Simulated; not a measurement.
**Calculated ¹¹⁹Sn Mössbauer parameters for Cd2SnO4**

Cell: a computed structure from the Materials Project (it need not be an observed phase), atoms as given.

```yaml
crystal:
  lattice:
    - [0.00000, 4.66591, 4.66591]
    - [4.66591, 0.00000, 4.66591]
    - [4.66591, 4.66591, 0.00000]
  atoms:
    - { symbol: Cd, position: [0.62500, 0.12500, 0.12500] }
    - { symbol: Cd, position: [0.12500, 0.62500, 0.12500] }
    - { symbol: Cd, position: [0.12500, 0.12500, 0.62500] }
    - { symbol: Cd, position: [0.12500, 0.12500, 0.12500] }
    - { symbol: Sn, position: [0.50000, 0.50000, 0.50000] }
    - { symbol: Sn, position: [0.75000, 0.75000, 0.75000] }
    - { symbol: O, position: [0.87254, 0.37582, 0.37582] }
    - { symbol: O, position: [0.37582, 0.87254, 0.37582] }
    - { symbol: O, position: [0.37582, 0.37582, 0.87254] }
    - { symbol: O, position: [0.37582, 0.37582, 0.37582] }
    - { symbol: O, position: [0.37746, 0.87418, 0.87418] }
    - { symbol: O, position: [0.87418, 0.37746, 0.87418] }
    - { symbol: O, position: [0.87418, 0.87418, 0.37746] }
    - { symbol: O, position: [0.87418, 0.87418, 0.87418] }
```

Atoms are numbered from 1 in the order listed; like atoms form one site, named after its first atom.

Method: Kohn–Sham DFT, PBE, plane waves and PAW, scalar-relativistic, 420 eV cutoff, Γ-centred 5×5×5 k-points, Fermi–Dirac smearing 0.02 eV.

Isomer shifts (against SnO₂) follow from the electron density at the nucleus, δ = α(ρ − ρ₀), with α = 0.099 mm s⁻¹ a₀³ and ρ₀ = 183191.44 a₀⁻³ from a line fitted to 8 measured compounds at this level of theory (rms miss 0.12 mm/s). ΔE_Q = ½eQV_zz(1 + η²/3)^½ with Q = -0.132 b for the 23.9 keV state.

**Question.** What would the ¹¹⁹Sn spectrum's parameters be?

**Answer.** 

| site | atoms | first shell | ρ − ρ₀ (a₀⁻³) | δ (mm/s) | ΔE_Q (mm/s) | η |
| --- | --- | --- | --- | --- | --- | --- |
| Sn | 5, 6 | 4 O at 2.01 Å | 6.1 | 0.60 | 0.00 | – |

The shift of Sn is between ionic Sn(IV) and covalent tin.

Hardware: 1 thread of Intel Xeon Platinum 8259CL CPU @ 2.50GHz (Skylake/Cascade Lake) (x86_64; 32 cores open to the job, memory cap 2.5 GiB, no GPU), a shared host with a load of 0.4 a core. Wall time 17 s, CPU time 17 s, peak memory 0.67 GiB.
